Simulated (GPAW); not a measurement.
The system is Pd.

```
Pd
1.0
    -1.57228    1.57228    1.57228
     1.57228   -1.57228    1.57228
     1.57228    1.57228   -1.57228
Pd
1
Direct
  0.00000 0.00000 0.00000
```

This isn't the form of Pd at room conditions, which is fcc.

```yaml
Program: GPAW 26.7.0
Task: relaxation of cell and atoms
Functional: PBEsol
Potentials_or_basis: PAW data sets generated in the run's folder for this functional
Cutoff: 600 eV
Basis: pw
k_mesh: 12 × 12 × 12
Occupations: fermi-dirac, width 0.05 eV
Spin: no spin polarisation
```

At the start: pressure -9.6 GPa; volume 15.55 Å³/atom.

**Question.** Where does the relaxation end?

**Answer.** Over 4 steps the energy falls by 27.6 meV/atom and the volume is 14.70 Å³/atom (-5.5 %); space group Im-3m (No. 229, to 0.05 Å).

The path:
```
step  energy change (eV)  largest force (eV/Å)  pressure (GPa)  volume (Å³)
   1              0.0000                0.0000           -9.62        15.55
   2             -0.0251                0.0000           -3.10        14.94
   3             -0.0276                0.0000            0.34        14.67
   4             -0.0276                0.0000           -0.01        14.70
```

Final structure:
```xyz
1
Lattice="-1.5431 1.5431 1.5431 1.5431 -1.5431 1.5431 1.5431 1.5431 -1.5431" Properties=species:S:1:pos:R:3 pbc="T T T"
Pd    0.0000    0.0000    0.0000
```

Caveat: the real-space grid changes only in steps as the cell moves.

The PBEsol cell relaxation behind this took 26 s (wall time) on one thread of Intel Xeon 6975P-C (Granite Rapids). The host was shared with other jobs.
